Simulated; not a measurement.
## What moves the field gradients of ZrO₂?

Cell of run 1: an entry of the Crystallography Open Database (COD).

Space group P2_1/c (No. 14); a = 5.1462, b = 5.2082, c = 5.3155 Å, β = 99.25°.

| site | Wyckoff | site symmetry | x | y | z |
| --- | --- | --- | --- | --- | --- |
| Zr | 4e | 1 | 0.2754 | 0.0395 | 0.2083 |
| O5 | 4e | 1 | 0.0700 | 0.3317 | 0.3447 |
| O9 | 4e | 1 | 0.4496 | 0.7569 | 0.4792 |

One atom of each set is listed.

Relaxed positions (PBE, cell held):

Zr (0.2767, 0.0422, 0.2097)
O5 (0.0708, 0.3369, 0.3407)
O9 (0.4480, 0.7578, 0.4793)

All runs are DFT with the program (plane waves and PAW, scalar-relativistic unless spin–orbit coupling is named, Γ-centred meshes, Fermi–Dirac smearing where given) in this cell.

Run 1: PBE, gradients read without the response of the cores, atoms as given; 420 eV, 5×5×5 k-points, smearing 0.02 eV.
Run 2: PBE, gradients read without the response of the cores, atoms relaxed; 420 eV, 5×5×5 k-points, smearing 0.02 eV.
Run 3: r2SCAN, gradients read without the response of the cores, at the relaxed atoms; 500 eV, 5×5×5 k-points, smearing 0.02 eV.
Run 4: PBE with spin–orbit coupling, gradients read without the response of the cores, at the relaxed atoms; 420 eV, 5×5×5 k-points, smearing 0.02 eV.

```csv
run,Zr V_zz (η),O5 V_zz (η),O9 V_zz (η)
1,5.24 (0.22),1.18 (0.47),1.07 (0.63)
2,?,?,?
3,5.50 (0.11),1.08 (0.86),1.17 (0.81)
4,5.48 (0.11),1.11 (0.80),1.12 (0.79)
```

V_zz in 10²¹ V/m².

(1) Estimate the row of run 2.

Answers

(1) Zr: 5.47 (0.11); O5: 1.11 (0.80); O9: 1.13 (0.79). It lies nearest to run 4, from whose tensors on these sites it differs by 0.01 at most (largest principal value of the difference). Taken one at a time, the positions of the atoms (as given or relaxed) move the tensors on these sites by up to 0.49 (largest principal value of the change, on Zr), the functional (r2SCAN with its higher cutoff) by 0.09 (O9), spin–orbit coupling by 0.01.

The cell isn't the equilibrium one in run 1 (calculated pressure 5 GPa), and the entry's cell may itself be off.

Timing: 4 timed runs behind this (inputs of 12 atoms) took 16 s to 2.7 min of wall time each, on one thread of Intel Xeon Platinum 8488C (Sapphire Rapids). Launch command: `dft run input.yaml --threads 1 --pin off --max-ram 3072MiB --backend cpu --events-out ev --progress --plain --runs-dir out`. The hosts were shared with other jobs. The program was a development build.
